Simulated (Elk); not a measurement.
The system is NaCl.

```
Cl Na
1.0
     0.00000    2.79406    2.79406
     2.79406    0.00000    2.79406
     2.79406    2.79406    0.00000
Cl Na
1 1
Direct
  0.50000 0.50000 0.50000
  0.00000 0.00000 0.00000
```

The cell is a database's computed one.

Base run:

```yaml
Program: Elk 11.2.3 (patched build)
Functional: PBEsol
Potentials_or_basis: APW+lo
rgkmax: 8
k_mesh: 8 × 8 × 8
Occupations: fermi-dirac, width 0.05 eV
Spin: no spin polarisation
```

Its results: band gap on the k mesh 5.05 eV, direct.

Problem. After a change of settings the same cell gave: band gap on the k mesh 8.40 eV, direct. Which change was it?
A. functional from PBEsol to LDA
B. functional from PBEsol to TB-mBJ
C. functional from PBEsol to PBE; tasks from [0, 21] to [0]

Solution. B.

Caveats: this is a model potential without an energy functional, so only levels have meaning (some runs).

Not every run made on this cell is shown here.

Cost: 4 timed runs behind this (inputs of 2 atoms) needed 6.3 to 23 s of wall time each, on 4 threads of Arm Neoverse V1 or Intel Xeon Platinum 8488C (Sapphire Rapids). The hosts were shared with other jobs.
